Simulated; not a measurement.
TiAu under changes of volume

One of the cells (17.228 Å³/atom); the others are scaled copies at fixed shape and fractional positions:

```
CELL_PARAMETERS angstrom
3.25400 0.00000 0.00000
0.00000 3.25400 0.00000
0.00000 0.00000 3.25400
ATOMIC_POSITIONS crystal
Au 0.00000 0.00000 0.00000
Ti 0.50000 0.50000 0.50000
```

Measurements of this composition are mostly on another form, of space group No. 51.

* Program: an electronic-structure code
* Functional: r2SCAN
* Potentials or basis: built-in PAW
* Cutoff: 500 eV (not typed: the program's choice for these potentials)
* k mesh: 8 × 8 × 8
* Occupations: fermi-dirac, width 0.05 eV
* Spin: no spin polarisation

```csv
volume (Å³/atom),energy over the lowest point (meV/atom),pressure (GPa)
16.194,20.86,8.8
16.538,6.47,4.9
16.883,0.00,1.4
17.228,0.63,-1.7
17.572,?,?
17.917,20.13,-7.0
18.261,37.68,-9.2
```

Q: What does the run at 17.572 Å³/atom give?

A: Energy over the lowest point 7.57 meV/atom; pressure -4.5 GPa.

Worked out: A Birch-Murnaghan fit of order 3 (a polynomial in V^(-2/3)) to the other rows has its minimum at 17.02 Å³/atom with B0 = V·E''(V) = 155 GPa and B' = 4.7. It gives 7.55 meV/atom at 17.572 Å³/atom, against the run's 7.57, and -dE/dV = -4.6 GPa, against -4.5.

Energies are extrapolated to zero smearing.

Caveats: the PAW data sets come from PBE, with cores solved anew for the run's functional, which leaves a small shift of forces and pressure.

Run times: 7 timed runs behind this (r2SCAN single point; inputs of 2 atoms) took 0.88 to 1.3 s of wall time each (median 0.99 s), on 2 threads of AMD EPYC 9R45 (Zen 5). Launch command: `dft run input.yaml --threads 2 --pin off --max-ram 5632MiB --backend cpu --events-out ev --progress --plain --runs-dir out`. The hosts were shared, so the times are rough. The program was a development build.
